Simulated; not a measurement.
**An input for Ti3O5**

System: Ti3O5, a measured crystal structure (space group C2/c); the cell holds 16 atoms. Source: COD entry 4512563; the sample's temperature and pressure aren't taken into account, and it need not be the stable phase.

Method: development build ahead of 0.2.0, DFT, PBE, PAW, plane waves, scalar-relativistic.

```yaml
crystal:
  lattice:
    - [5.05749739, -2.53695, 0.0]
    - [5.05749739, 2.53695, 0.0]
    - [-2.69397703, 0.0, 6.65728367]
  atoms:
    - { symbol: Ti, position: [0.8588, 0.884, 0.2814] }
    - { symbol: Ti, position: [0.116, 0.1412, 0.2186] }
    - { symbol: Ti, position: [0.1412, 0.116, 0.7186] }
    - { symbol: Ti, position: [0.884, 0.8588, 0.7814] }
    - { symbol: Ti, position: [0.5, 0.5, 0.0] }
    - { symbol: Ti, position: [0.5, 0.5, 0.5] }
    - { symbol: O, position: [0.5244, 0.8536, 0.1542] }
    - { symbol: O, position: [0.1464, 0.4756, 0.3458] }
    - { symbol: O, position: [0.4756, 0.1464, 0.8458] }
    - { symbol: O, position: [0.8536, 0.5244, 0.6542] }
    - { symbol: O, position: [0.9245, 0.2375, 0.9433] }
    - { symbol: O, position: [0.7625, 0.0755, 0.5567] }
    - { symbol: O, position: [0.0755, 0.7625, 0.0567] }
    - { symbol: O, position: [0.2375, 0.9245, 0.4433] }
    - { symbol: O, position: [0.3123, 0.6877, 0.75] }
    - { symbol: O, position: [0.6877, 0.3123, 0.25] }
hamiltonian:
  xc: pbe
  pseudopotentials: { kind: paw }
basis:
  ecutwfc: 420
kpoints:
  mp_grid: { grid: [3, 3, 2] }
scf:
  occupations: { method: fermi_dirac, width: 0.03 }
  lower_state_search: "off"
  algorithm: density_mixing
  max_iter: 70
  mixing: { algorithm: anderson, ndim: 8, beta: 3.0 }
output:
  forces: true
  stress: true
```

A semilocal functional without U tends to delocalise d and f electrons, and can give a metal where the real compound is an insulator.

Launched as:
```sh
dft run input.yaml --threads 2 --pin off --max-ram 5120MiB --backend cpu --events-out ev --progress --plain --runs-dir out
```

Machine: 2 threads of Arm Neoverse V2 (shared host).

Does the program run this input?

No, it refuses it: invalid value for `scf.mixing.beta`: must be finite and in (0, 1]; got 3

What has to change?

The setting at fault is “Anderson, β 3.0, history 8”: with the default settings (MSR1 mixing, preconditioner LDOS) the same cell converges in 8 iterations, with no gap on the k-mesh. Changes that cure it: β lowered to 0.75 (8 iterations).
